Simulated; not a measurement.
## Does relaxation matter for the field gradients of Li2S with potassium replacing Li?

Start: a supercell of Li2S (antifluorite type, Fm-3m) built from a COD entry (the entry's cell lengths or inner coordinates differ somewhat from later room-temperature determinations), with all atoms left at the host's positions.

Space group F-43m (No. 216); a = 11.3780 Å.

```csv
site,Wyckoff,site symmetry,x,y,z
K,4a,-43m,0.5000,0.0000,0.5000
Li2,24g,2.mm,0.7500,0.0000,0.7500
Li8,4b,-43m,0.0000,0.5000,0.0000
Li9,4d,-43m,0.7500,0.7500,0.7500
Li10,24f,2.mm,0.0000,0.7500,0.0000
Li16,4c,-43m,0.2500,0.2500,0.2500
S17,16e,.3m,0.3750,0.1250,0.3750
S20,16e,.3m,0.8750,0.8750,0.6250
```

One atom of each set is listed; the run and its k-mesh use a cell of 24 atoms with edges of 8.05, 8.05, 8.05 Å.

The numbers come from a DFT calculation (PBE, plane waves and PAW, scalar-relativistic, 420 eV cutoff, Γ-centred 3×3×3 k-points, Fermi–Dirac smearing 0.01 eV).

The largest force at the start is 2.9 eV/Å. Relaxing the ions at fixed cell moves them by 0.211 Å at most (atom 17, S) and 0.096 Å rms. End positions:

K (0.5000, 0.0000, 0.5000)
Li2 (0.7500, 0.0030, 0.7500)
Li8 (0.0000, 0.5000, 0.0000)
Li9 (0.7500, 0.7500, 0.7500)
Li10 (0.0000, 0.7434, 0.0000)
Li16 (0.2500, 0.2500, 0.2500)
S17 (0.3643, 0.1357, 0.3643)
S20 (0.8747, 0.8747, 0.6253)

```json
{"site": "K", "moved (Å)": "0.000", "first shell before": "4 S at 2.46 Å", "first shell after": "4 S at 2.67 Å", "V_zz before (10²¹ V/m²)": "0.00", "η before": "–"}
{"site": "Li2", "moved (Å)": "0.034", "first shell before": "4 S at 2.46 Å", "first shell after": "4 S at 2.38–2.48 Å", "V_zz before (10²¹ V/m²)": "-0.015", "η before": "0.05"}
{"site": "Li10", "moved (Å)": "0.075", "first shell before": "4 S at 2.46 Å", "first shell after": "4 S at 2.42–2.58 Å; also 5 Li at 2.77–2.85 Å", "V_zz before (10²¹ V/m²)": "0.033", "η before": "0.47"}
{"site": "S17", "moved (Å)": "0.211", "first shell before": "1 K at 2.46 Å, 7 Li at 2.46 Å", "first shell after": "7 Li at 2.25–2.58 Å, 1 K at 2.67 Å", "V_zz before (10²¹ V/m²)": "-5.26", "η before": "0.00"}
{"site": "S20", "moved (Å)": "0.006", "first shell before": "8 Li at 2.46 Å", "first shell after": "8 Li at 2.42–2.48 Å", "V_zz before (10²¹ V/m²)": "0.014", "η before": "0.00"}
```

Task: How do the gradients change?

Result: 

| site | V_zz after | η after | change of V_zz |
| --- | --- | --- | --- |
| K | 0.00 | – | 0.00 |
| Li2 | 0.043 | 0.67 | – |
| Li10 | 0.064 | 0.56 | +0.03 |
| S17 | -5.39 | 0.00 | -0.13 |
| S20 | 0.32 | 0.00 | +0.31 |

The largest change of V_zz along a kept axis is on S20, from 0.014 to 0.32. In per cent, |V_zz| changes by +3 on S (all sites that start above 0.5). On Li2 the largest principal value lies along another axis in the second run, so the two V_zz can't be compared directly. Other sites without a gradient aren't listed.

The defect repeats with the cell of 24 atoms, so it feels its images: sites between two images don't show the values beside a lone defect, and zeros or small values of η there can come from the images' arrangement.
Before: The cell keeps the host's lattice, where the PBE pressure is 5 GPa. The neighbours have not yet relaxed around the defect (largest force 2.9 eV/Å), so a real crystal will differ.
After: The relaxation keeps the site symmetry -43m of the start, so the impurity can't leave its site; a start off the site could end lower. With these PAW files V_zz is typically within 2 to 3 % of all-electron values, but misses above 10 % occur on Li.

Timing: of two timed runs behind this (inputs of 24 atoms), the shorter needed 16 s of wall time and the longer 36 s, on one thread of Arm Neoverse V2. Launch command: `dft run input.yaml --threads 1 --pin off --max-ram 2560MiB --backend cpu --events-out ev --progress --plain --runs-dir out`. The machines were shared with other jobs. The program was a development build.
